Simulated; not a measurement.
# SnSb: one crystal by all-electron and frozen-core methods

Does the method matter for SnSb? The same cell, functional and mesh are run with LAPW, all electrons, PAW with frozen cores and datasets made for this crystal.

Computed with an electronic-structure code (DFT LDA, scalar-relativistic, unless a step's input says otherwise).

**1. The starting structure**

It takes space group R-3m (No. 166, trigonal). Conventional cell: a = 4.307 Å, b = 4.307 Å, c = 10.721 Å, α = 90.00°, β = 90.00°, γ = 120.00°. Sn (site symmetry -3m) is surrounded by 6 Sb at 3.06 Å. Sb (site symmetry -3m) has 6 Sn at 3.06 Å as nearest neighbours.

Structure file:

```cif
data_structure
_symmetry_space_group_name_H-M 'R-3m:H'
_symmetry_Int_Tables_number 166
_cell_length_a 4.3068
_cell_length_b 4.3068
_cell_length_c 10.7212
_cell_angle_alpha 90.000
_cell_angle_beta 90.000
_cell_angle_gamma 120.000
_cell_volume 172.22
loop_
_atom_site_label
_atom_site_type_symbol
_atom_site_symmetry_multiplicity
_atom_site_Wyckoff_symbol
_atom_site_fract_x
_atom_site_fract_y
_atom_site_fract_z
_atom_site_occupancy
Sn1 Sn 3 a 0.00000 0.00000 0.00000 1
Sb1 Sb 3 b 0.33333 0.66667 0.16667 1
```

The file gives the conventional cell by its symmetry; the runs use the cell typed in the input.

The cell is a deposited one (Crystallography Open Database entry 9013158); the temperature and pressure of the measurement aren't taken into account, and nothing was relaxed.

Atoms are numbered in the order of the input: Sn1, Sb2.

**2. LAPW, all electrons**

Input file input.yaml:

```yaml
crystal:
  lattice:
    - [2.153413929, 1.2432741116, 3.5737475825]
    - [-2.153413929, 1.2432741116, 3.5737475825]
    - [0.0, -2.4865482231, 3.5737475825]
  atoms:
    - { symbol: Sn, position: [0.0, 0.0, 0.0] }
    - { symbol: Sb, position: [0.5, 0.5, 0.5] }
kpoints:
  mp_grid: { grid: [12, 12, 12] }
  band_path:
    path:
      - [0.0, 0.0, 0.0]
      - [0.5, 0.5, 0.5]
      - [0.7526479674, 0.2473520326, 0.5]
      - [0.5, -0.2473520326, 0.2473520326]
      - [0.5, 0.0, 0.0]
      - [0.0, 0.0, 0.0]
      - [0.3736760163, -0.3736760163, 0.0]
      - [0.6263239837, 0.0, 0.3736760163]
      - [0.5, 0.0, 0.5]
    npoints: 14
scf:
  occupations: { method: fermi_dirac, width: 0.05 }
hamiltonian:
  xc: lda
  pseudopotentials: { kind: all_electron, lapw: { basis_error: 0.0005 } }
output:
  forces: true
  stress: true
  eigenvalues: true
  populations: true
  dos: { projected: true, de: 0.2, e_range: [-14, 8] }
```

Run with:

```console
dft run input.yaml --threads 1 --pin off --max-ram 3072MiB --backend cpu --events-out ev --progress --plain --runs-dir out
```

**3. PAW with frozen cores**

Edit input.yaml of step 2 so:

```diff
@@ -26,3 +26,3 @@
   xc: lda
-  pseudopotentials: { kind: all_electron, lapw: { basis_error: 0.0005 } }
+  pseudopotentials: { kind: paw }
 output:
@@ -31,3 +31,9 @@
   eigenvalues: true
+  efg: { contact_densities: true }
   populations: true
+  bader: true
   dos: { projected: true, de: 0.2, e_range: [-14, 8] }
+  write_density: true
+  write_potential: true
+  elf: true
+  volumetric_format: npy
```

**4. Datasets made for this crystal**

Edit input.yaml of step 3 so:

```diff
@@ -21,3 +21,3 @@
       - [0.5, 0.0, 0.5]
-    npoints: 14
+    npoints: 8
 scf:
@@ -26,3 +26,3 @@
   xc: lda
-  pseudopotentials: { kind: paw }
+  pseudopotentials: { kind: all_electron, datasets: crystal }
 output:
@@ -32,8 +32 @@
   efg: { contact_densities: true }
-  populations: true
-  bader: true
-  dos: { projected: true, de: 0.2, e_range: [-14, 8] }
-  write_density: true
-  write_potential: true
-  elf: true
-  volumetric_format: npy
```

(Steps that only read results are left out.)

**Question.** What will these runs give? Wanted: pressure; gap; Bader charges; highest ELF.

**Answer**, as computed:

| quantity | value |
| --- | --- |
| pressure | LAPW -2.36, PAW -2.39, crystal datasets -2.36 GPa |
| gap (LAPW) | none |
| Bader charges (PAW) | Sn1 +0.29, Sb2 -0.29 e |
| highest ELF (PAW) | 0.58, 1.38 Å from Sb |

At this geometry the cell is under tension of 2.4 GPa, so it would shrink if let go. The count of 45 electrons in bands leaves a band partly filled, so there is no gap. Sb 5p carries the largest share, 52 %, of the projected states within 0.3 eV of the Fermi level. The projection holds only the free atom's occupied shells (Sn 5s, Sn 5p, Sb 5s, Sb 5p in this range). The field gradient at Sb2, the largest by crystal datasets, is 0.47 by PAW and 0.47 by crystal datasets (10²¹ V/m²), within 5 %. No spin–orbit coupling: at heavy atoms the gradients can be off by tens of per cent for that reason. PAW lies -0.02 GPa from LAPW in pressure. LAPW took about 2.7 times as long as PAW (72 s against 26 s, on a shared host and with the outputs that each input asks for). Spin-orbit coupling is left out, though the cell holds Sb; in elements this heavy it can shift bands and gaps by tenths of an eV.

Hardware for the timed runs behind this: one thread of Arm Neoverse V1. The machines were shared, and the program was a development build.
